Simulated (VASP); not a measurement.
GaCu3 under changes of volume

One of the cells (12.353 Å³/atom); the others are scaled copies at fixed shape and fractional positions:

```
Ga Cu
1.0
     3.66954    0.00000    0.00000
     0.00000    3.66954    0.00000
     0.00000    0.00000    3.66954
Ga Cu
1 3
Direct
  0.00000 0.00000 0.00000
  0.00000 0.50000 0.50000
  0.50000 0.50000 0.00000
  0.50000 0.00000 0.50000
```

The cell comes from a database or a generator and needn't be the stable form of this composition.

```yaml
Program: VASP 6.6.1
Functional: r2SCAN
Potentials_or_basis: VASP PAW PBE potentials, release 64 (Ga_d, Cu)
Cutoff: 520 eV
k_mesh: 7 × 7 × 7
Occupations: fermi-dirac, width 0.05 eV
Spin: no spin polarisation
```

```csv
volume (Å³/atom),energy over the lowest point (meV/atom),pressure (GPa)
11.384,26.64,11.8
11.626,11.98,7.6
11.869,3.06,4.1
12.353,0.00,-2.0
12.595,?,?
12.837,13.26,-6.7
```

Q: What does the run at 12.595 Å³/atom give?

A: Energy over the lowest point 4.81 meV/atom; pressure -4.5 GPa.

Worked out: A Birch-Murnaghan fit of order 3 (a polynomial in V^(-2/3)) to the other rows has its minimum at 12.19 Å³/atom with B0 = V·E''(V) = 146 GPa and B' = 4.7. It gives 4.82 meV/atom at 12.595 Å³/atom, against the run's 4.81, and -dE/dV = -4.4 GPa, against -4.5.

Energies are extrapolated to zero smearing.

Caveats: the PAW data sets were made with another functional, which shifts forces and pressure a little.

Time and hardware: 6 timed runs behind this (r2SCAN equation of state; inputs of 4 atoms) took 74 s to 1.8 min of wall time each (median 97 s), on one MPI rank of Intel Xeon Platinum 8488C (Sapphire Rapids). Launch command: `mpirun -np 1 vasp_std > vasp.out`. The hosts were shared with other jobs, which can slow a run.
